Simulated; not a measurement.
Space group Im-3 (No. 204). a = 7.422 Å, b = 7.422 Å, c = 7.422 Å, α = 90.00°, β = 90.00°, γ = 90.00°
```json
{"atom": "Mn", "site": "2a", "symmetry": "m-3.", "x": "0.0000", "y": "0.0000", "z": "0.0000"}
{"atom": "Al", "site": "24g", "symmetry": "m..", "x": "0.3141", "y": "0.5000", "z": "0.8042"}
```

Equation of state of this MnAl12 structure (not necessarily the ground state), with shape and atoms relaxed at each volume where symmetry leaves them free. It has no gap at any of these volumes. The calculation used DFT r2SCAN, scalar-relativistic, plane waves, PAW.

Plane waves to 500 eV, a k mesh through Γ of 8×8×8 on the computed 13-atom cell and Gaussian smearing (0.10 eV); collinear spin.

```json
{"V (Å³/atom)": "13.839", "E − E(largest V) (meV/atom)": "48.62", "P (GPa)": "16.24"}
{"V (Å³/atom)": "14.311", "E − E(largest V) (meV/atom)": "8.73", "P (GPa)": "11.05"}
{"V (Å³/atom)": "14.782", "E − E(largest V) (meV/atom)": "-17.06", "P (GPa)": "6.64"}
{"V (Å³/atom)": "15.254", "E − E(largest V) (meV/atom)": "-31.01", "P (GPa)": "3.03"}
{"V (Å³/atom)": "15.726", "E − E(largest V) (meV/atom)": "-35.34", "P (GPa)": "-0.01"}
{"V (Å³/atom)": "16.198", "E − E(largest V) (meV/atom)": "-31.48", "P (GPa)": "-2.48"}
{"V (Å³/atom)": "16.670", "E − E(largest V) (meV/atom)": "-21.19", "P (GPa)": "-4.38"}
{"V (Å³/atom)": "17.299", "E − E(largest V) (meV/atom)": "0.00", "P (GPa)": "-6.35"}
```

Fit a third-order Birch–Murnaghan equation to E(V).

V0 = 15.73 Å³/atom, B0 = 89 GPa, B0' = 5.7.

The state reached may not be the lowest one. Only parallel moments were tried here.

Cost: 8 runs of about 38 core-minutes in all, on Oxide Virtual Turin-like Processor (Zen 5) (shared hosts).